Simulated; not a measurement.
NbRh:

```
Rh Nb
1.0
     4.51000    0.00000    0.00000
     0.00000    2.81300    0.00000
     0.00000    0.00000    4.80800
Rh Nb
2 2
Direct
  0.75000 0.50000 0.32800
  0.25000 0.50000 0.67200
  0.75000 0.00000 0.81800
  0.25000 0.00000 0.18200
```

* Program: an electronic-structure code
* Task: relaxation of cell and atoms
* Functional: PBEsol
* Potentials or basis: built-in PAW
* Cutoff: 420 eV (not typed: the program's choice for these potentials)
* k mesh: 6 × 9 × 6
* Occupations: fermi-dirac, width 0.05 eV
* Spin: no spin polarisation

At the start: volume 15.25 Å³/atom.

Where does the relaxation end?

It ends after 7 steps and the volume is 15.40 Å³/atom (+1.0 %); space group Pmma (No. 51, to 0.05 Å).

Step by step:
```
step  energy change (eV)  largest force (eV/Å)  volume (Å³)
   1              0.0000                0.6575        61.00
   2             -0.0141                0.4907        62.36
   3             -0.0825                0.0367        61.68
   4             -0.0829                0.0067        61.59
   5             -0.0829                0.0056        61.61
   6             -0.0829                0.0017        61.60
   7             -0.0832                0.0017        61.60
```

Final structure:
```cif
data_structure
_symmetry_space_group_name_H-M 'P 1'
_symmetry_Int_Tables_number 1
_cell_length_a 4.5256
_cell_length_b 2.7955
_cell_length_c 4.8689
_cell_angle_alpha 90.000
_cell_angle_beta 90.000
_cell_angle_gamma 90.000
_cell_volume 61.60
loop_
_atom_site_label
_atom_site_type_symbol
_atom_site_fract_x
_atom_site_fract_y
_atom_site_fract_z
_atom_site_occupancy
Rh1 Rh 0.75000 0.50000 0.31421 1
Rh2 Rh 0.25000 0.50000 0.68579 1
Nb1 Nb 0.75000 0.00000 0.80509 1
Nb2 Nb 0.25000 0.00000 0.19491 1
```

Caveat: the plane-wave basis is chosen anew once the cell has moved, so the energies of steps on either side of that aren't comparable; the PAW data sets come from PBE, with cores solved anew for the run's functional, which leaves a small shift of forces and pressure.

Timing: the PBEsol cell relaxation behind this (4 atoms in its input) needed 32 s of wall time on 2 threads of Arm Neoverse V2, with a peak memory of 0.44 GiB. Launch command: `dft run input.yaml --threads 2 --pin off --max-ram 5632MiB --backend cpu --events-out ev --progress --plain --runs-dir out`. The host was shared, so the time is rough. The program was a development build.
